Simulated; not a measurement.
NbGa$_{3}$: frozen-core PAW against all-electron methods

```xyz
4
Lattice="-1.9091 1.9091 4.3813 1.9091 -1.9091 4.3813 1.9091 1.9091 -4.3813" Properties=species:S:1:pos:R:3 pbc="T T T"
Nb    0.0000    0.0000    0.0000
Ga    0.0000    0.0000    4.3813
Ga    0.0000    1.9091    2.1906
Ga    1.9091    0.0000    2.1906
```

Atoms are numbered in the order listed.

Conventional cell: a = 3.818 Å, b = 3.818 Å, c = 8.763 Å, α = 90.00°, β = 90.00°, γ = 90.00°. Around Nb (atom 1) lie 12 Ga at 2.70 to 2.91 Å. Ga (atom 2) is surrounded by 4 Nb at 2.70 Å and 8 Ga at 2.91 Å. Around Ga (atom 3) lie 8 Ga at 2.70 to 2.91 Å and 4 Nb at 2.91 Å.

The geometry is COD entry 8107412, unchecked; take it as a test cell. The listed cell was then made from it by scaling, straining or moving an atom.

Methods: DFT, LDA, PAW with the program's default frozen-core files, scalar-relativistic; DFT, LDA, all-electron LAPW, scalar-relativistic.

For PAW: a Γ-centred 14×14×14 k mesh, Fermi–Dirac smearing of 0.05 eV, cutoff 420 eV, no spin polarisation; the PAW files were made with PBE, and the program remakes their frozen cores for this functional. LAPW targets a basis error of 0.5 meV/atom. The runs share mesh, smearing and spin set-up. Plane-wave (PAW) pressures include the program's estimate of the Pulay term.

Stress and pressure are positive in compression.

The change that made this cell: volume scaled by 1.02.

PAW results:

```json
{"quantity": "pressure (GPa)", "PAW": "-7.72"}
{"quantity": "stress xx (GPa)", "PAW": "-8.20"}
{"quantity": "stress zz (GPa)", "PAW": "-6.76"}
```

Question: What does LAPW (all electrons) give for the same quantities?

Answer: 
```
       quantity   LAPW
 pressure (GPa)  -7.69
stress xx (GPa)  -8.17
stress zz (GPa)  -6.73
```

Timing: of two timed runs behind this (inputs of 4 atoms), the shorter took 19 s of wall time and the longer 3.6 min, on one thread of AMD EPYC 7R43 (Zen 3). Launch command: `dft run input.yaml --threads 1 --pin off --max-ram 4096MiB --backend cpu --events-out ev --progress --plain --runs-dir out`. The hosts were shared, so the times are rough. The program was a development build.
